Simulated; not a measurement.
Here is a calculation.

The input input.yaml:

```yaml
crystal:
  lattice:
    - [0.0, 2.843, 2.843]
    - [2.843, 0.0, 2.843]
    - [2.843, 2.843, 0.0]
  atoms:
    - { symbol: Ca, position: [0.0, 0.0, 0.0] }
    - { symbol: S, position: [0.5, 0.5, 0.5] }
kpoints:
  mp_grid: { grid: [6, 6, 6] }
scf:
  occupations: { method: fermi_dirac, width: 0.05 }
hamiltonian:
  xc: pbesol
  pseudopotentials: { kind: all_electron, datasets: crystal }
output:
  forces: true
  stress: true
  eigenvalues: true
```

Potentials or basis: all-electron PAW datasets made for the crystal.

Launch:

```bash
$ dft run input.yaml --threads 2 --pin off --max-ram 8192MiB --backend cpu --events-out ev --progress --plain --runs-dir out
```

Predict the band gap on the k mesh.

2.23 eV, indirect (least direct gap 3.05 eV).

Estimate the pressure.

-1.6 GPa.

A k mesh can miss the band edges.

The PBEsol single point behind this (2 atoms in its input) needed 3.7 s on 2 threads of AMD EPYC 7R43 (Zen 3), with a peak memory of 0.38 GiB. The host was shared, and the program was a development build.
